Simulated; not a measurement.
Runs of the program on CrB2. It takes space group P6/mmm (No. 191, hexagonal). The conventional cell has a = 2.970 Å, b = 2.970 Å, c = 3.070 Å, α = 90.00°, β = 90.00°, γ = 120.00°. Cr (site symmetry 6/mmm) is surrounded by 12 B at 2.30 Å. B (site symmetry -6m2) has 3 B at 1.71 Å as nearest neighbours.

```csv
task,level,cell,k mesh,points for each segment of the path,mesh quality,gap on the mesh (eV),pressure (GPa),moment (μB),relaxed volume (Å³/atom)
band structure,HSE06,as given,8 × 8 × 6,4,not flagged,none,3.2,2.27,-
single point,PBE0,as given,8 × 8 × 6,-,not flagged,none,3.0,2.28,-
relaxation of cell and atoms,PBE0,relaxed,6 × 6 × 6,-,coarse,none,0.0,2.21,(b)
relaxation of cell and atoms,HSE06,relaxed,6 × 6 × 6,-,coarse,none,0.0,2.44,(a)
```

Alike in all rows: potentials or basis built-in PAW; spin collinear, ferromagnetic start; cutoff (eV) 420; smearing fermi-dirac 0.05 eV.

Q: Estimate the missing entries.

A: (a) 8.00; (b) 7.86.

Caveats: some runs use coarse meshes; the magnetic or orbital state may not be the lowest; a cell with one magnetic atom can't hold antiferromagnetic order, which such compounds often take; the PAW data sets come from PBE, with cores solved anew for the run's functional, which leaves a small shift of forces and pressure; the thresholds are loose for stress (some runs); the plane-wave basis is chosen anew once the cell has moved, so the energies of steps on either side of that aren't comparable (some runs).

A gap of «none» marks a metal or a gap under the smearing width.

Wall time of the runs with 3 atoms in the input: PBE0 single point, 72 s; PBE0 cell relaxation, 2.4 min; HSE06 band structure, 2.9 min; HSE06 cell relaxation, 3.3 min. They ran on one NVIDIA H100 GPU, with 2 threads of AMD EPYC 7R13 (Zen 3). This isn't a like-for-like benchmark. The hosts were shared with other jobs. The program was a development build.
